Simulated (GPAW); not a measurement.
# BaO (Fm-3m) in GPAW: notebook, part 2 of 2

GPAW 26.7.0.

## Step 4: G0W0 quasiparticle levels, LDA

Input file run.py:

```python
import json
import numpy as np
from ase import Atoms
from ase.dft.bandgap import bandgap
from ase.io import write
from gpaw import GPAW, PW
from gpaw.response.g0w0 import G0W0

atoms = Atoms(['Ba', 'O'],
              cell=[[0.0, 2.75, 2.75],
                    [2.75, 0.0, 2.75],
                    [2.75, 2.75, 0.0]],
              scaled_positions=[[0.0, 0.0, 0.0],
                                [0.5, 0.5, 0.5]],
              pbc=True)

calc = GPAW(mode=PW(600),
            xc='LDA',
            kpts={'size': (4, 4, 4), 'gamma': True},
            occupations={'name': 'fermi-dirac', 'width': 0.001},
            nbands=16,
            convergence={'density': 1e-06},
            maxiter=150,
            txt='gpaw.txt')
atoms.calc = calc
energy = atoms.get_potential_energy()
calc.write('gs.gpw')
write('result.traj', atoms)
print(f'Energy: {energy:.6f} eV')
print('Fermi level:', round(calc.get_fermi_level(), 4), 'eV')
print(f'Gap: {bandgap(calc)[0]:.4f} eV, direct: {bandgap(calc, direct=True)[0]:.4f} eV')

calc.diagonalize_full_hamiltonian(nbands=271)
calc.write('full.gpw', mode='all')

ibz = calc.get_ibz_k_points()
gap, vbm, cbm = bandgap(calc, output=None)
gap, direct, _ = bandgap(calc, direct=True, output=None)
gamma = int(np.abs(ibz).sum(1).argmin())
kpts = sorted({gamma, vbm[1], cbm[1], direct[1]})
gw = G0W0(calc='full.gpw',
          filename='gw',
          ecut=200,
          ecut_extrapolation=True,
          relbands=(-2, 2),
          kpts=kpts,
          integrate_gamma='WS',
          ppa=True)
gw.calculate()
results = {mode: {key: np.asarray(r[key]).tolist() for key in ['f', 'eps', 'vxc', 'exx', 'sigma', 'Z', 'qp', 'sigma_eskn']}
           for mode, r in gw.all_results.items()}
json.dump({'kpts': ibz[kpts].tolist(), 'results': results}, open('gw.json', 'w'))
for mode, r in results.items():
    f, qp = np.array(r['f']), np.array(r['qp'])
    print(mode, 'quasiparticle energies (eV):')
    print(qp.round(3))
    print(mode, 'gap:', round(qp[f < 0.5].min() - qp[f > 0.5].max(), 4), 'eV')
```

Potentials or basis: the program's PAW data sets (release 1.2.1) made for this functional, pw.

Run with:

```sh
OMP_NUM_THREADS=1 python run.py
```

gpaw.txt:

```text
__  _  _
 | _ |_)|_||  |
 |__||  | ||/\| - 26.7.0

Input parameters:
  mode=PW(ecut=600.0),
  convergence={'density': 1e-06},
  kpts=MonkhorstPack(size=(4, 4, 4), gamma=True),
  maxiter=150,
  nbands=16,
  occupations=Occupations(name='fermi-dirac', width=0.001),
  xc=XC(name='LDA')

Diagonalizing LCAO Hamiltonian
Converting LCAO to pw mode

                O

       Ba

Atoms  # Å, Bohr magnetons
|   | symbol |        x |        y |        z |    initial magnetic moments |
|---|--------|----------|----------|----------|-----------------------------|
| 0 |     Ba | 0.000000 | 0.000000 | 0.000000 | ( 0.0000,  0.0000,  0.0000) |
| 1 |      O | 2.750000 | 2.750000 | 2.750000 | ( 0.0000,  0.0000,  0.0000) |

Unit cell  # Å
| periodic |        x |        y |        z |  lengths |    angles |
|----------|----------|----------|----------|----------|-----------|
[... 187 lines left out ...]
|iter:   1| |  -15.099067 | +0.31 |       |
|iter:   2| |  -14.543056 | -1.99 | -0.90 |
|iter:   3| |  -13.333796 | -1.39 | -0.96 |
|iter:   4| |  -13.281618 | -2.45 | -1.39 |
|iter:   5| |  -13.265351 | -3.29 | -1.64 |
|iter:   6| |  -13.264221 | -4.27 | -2.42 |
|iter:   7| |  -13.264208c| -5.14 | -2.85 |
|iter:   8| |  -13.264199c| -6.36 | -3.45 |
|iter:   9| |  -13.264199c| -7.54c| -4.20 |
|iter:  10| |  -13.264199c| -8.42c| -5.02 |
|iter:  11| |  -13.264199c| -9.41c| -5.64 |
|iter:  12| |  -13.264199c|-10.60c| -6.74c|

Converged in 12 steps
Energy contributions relative to reference atoms: (reference = -223135.681621)

Energy contributions:
  Kinetic:          12.860266
  Coulomb:         -10.469041
  Zero:              0.101824
  External:          0.000000
  Xc:              -15.757249
  Entropy:          -0.000000
  Spinorbit:         0.000000
  ----------------------------
  Free energy:     -13.264199
  Extrapolated:    -13.264199

dipole moment: (-33.197197, -33.197197, -33.197197)  # |e|*Ang

Fermi level: 7.617
Eigenvalues  # (at kpt = [0.000, 0.000, 0.000])
| band index |      eig [eV] | occ [0-2] |
|------------|---------------|-----------|
|          0 |       -18.819 |     2.000 |
|          1 |        -7.761 |     2.000 |
|          2 |        -3.253 |     2.000 |
|          3 |        -3.253 |     2.000 |
|          4 |        -3.253 |     2.000 |
|          5 |         6.546 |     2.000 |
[... 8 lines left out ...]
|         14 |        16.424 |     0.000 |
|         15 |        25.466 |     0.000 |

Gap: 1.776 eV
Transition (v -> c):
  (s=0, k=5, n=7, [0.50, 0.50, 0.00]) -> (s=0, k=5, n=8, [0.50, 0.50, 0.00])
No difference between direct/indirect transitions
# Writing to gs.gpw (mode='')

Matrix size: 1411x1411
# Writing to full.gpw (mode='all')
```

stdout:

```text
Energy: -13.264199 eV
Fermi level: 7.6173 eV
Gap: 1.7763 eV, direct: 1.7763 eV
IBZ(<points: 8, symmetries: 48>)
Occupied bands: 8
Calculating eigenvalues:
  k-points: 2
  Bands: 6-9 (inclusive)
HSE06-eigenvalue shifts:
  min: -4.901 eV
  ave: 0.171 eV
  max: 5.456 eV
GW quasiparticle energies (eV):
[[[ 5.671  5.671 11.127 12.552]
  [ 5.912  6.118  9.471 14.006]]]
GW gap: 3.3528 eV
```

Hardware: 1 thread of Arm Neoverse V2, shared host.

Results:

* Free energy: -13.2642 eV
* Band gap on the k mesh, mean-field level: 1.78 eV, direct
* Quasiparticle gap: 3.35 eV
* Least direct quasiparticle gap: 3.35 eV

Caveat: the k mesh is coarse (spacing up to 0.49 Å⁻¹), so the values aren't converged; the quasiparticle gap is taken among the few k points that were corrected; the long-wavelength limit can be off by a per cent or two; spin-orbit coupling is left out, which moves the levels of the heavy elements.

## Step 5: For comparison

An earlier run on the cell as given: functional PBEsol; potentials or basis PAW data sets generated in the run's folder for this functional; cutoff 800 eV; basis pw; k mesh 8 × 8 × 8; occupations fermi-dirac, width 0.05 eV; no spin polarisation.

* Pressure: 0.8 GPa
* Band gap on the k mesh: 1.82 eV, direct

## Step 6: Overview

| task | level | potentials or basis | k mesh | cutoff (eV) | smearing | band path | band points | response ecut | frequency | extrapolate | mesh quality | gap on the mesh (eV) | pressure (GPa) |
| --- | --- | --- | --- | --- | --- | --- | --- | --- | --- | --- | --- | --- | --- |
| band structure | PBEsol | PAW data sets generated in the run's folder for this functional, pw | 8 × 8 × 8 | 800 | fermi-dirac 0.05 eV | GXWKGLUWLK,UX | 100 | - | - | - | not flagged | 1.82 | 0.8 |
| equation of state | PBE | GPAW PAW data sets (gpaw-data 1.2.1), pw | 8 × 8 × 8 | 800 | fermi-dirac 0.05 eV | - | - | - | - | - | not flagged | - | - |
| G0W0 quasiparticle levels | LDA | the program's PAW data sets (release 1.2.1) made for this functional, pw | 4 × 4 × 4 | 600 | fermi-dirac 0.001 eV | - | - | 200 eV | ppa | yes | coarse | - | - |
| single point | PBEsol | PAW data sets generated in the run's folder for this functional, pw | 8 × 8 × 8 | 800 | fermi-dirac 0.05 eV | - | - | - | - | - | not flagged | 1.82 | 0.8 |

Alike in all rows: no spin polarisation; cell as given.

Caveats: some runs use coarse meshes; spin-orbit coupling is left out, which moves the levels of the heavy elements (some runs); the quasiparticle gap is taken among the few k points that were corrected (some runs); the long-wavelength limit can be off by a per cent or two (some runs).

Total energies depend on the potentials used, so only differences within one code and one set of settings carry meaning.
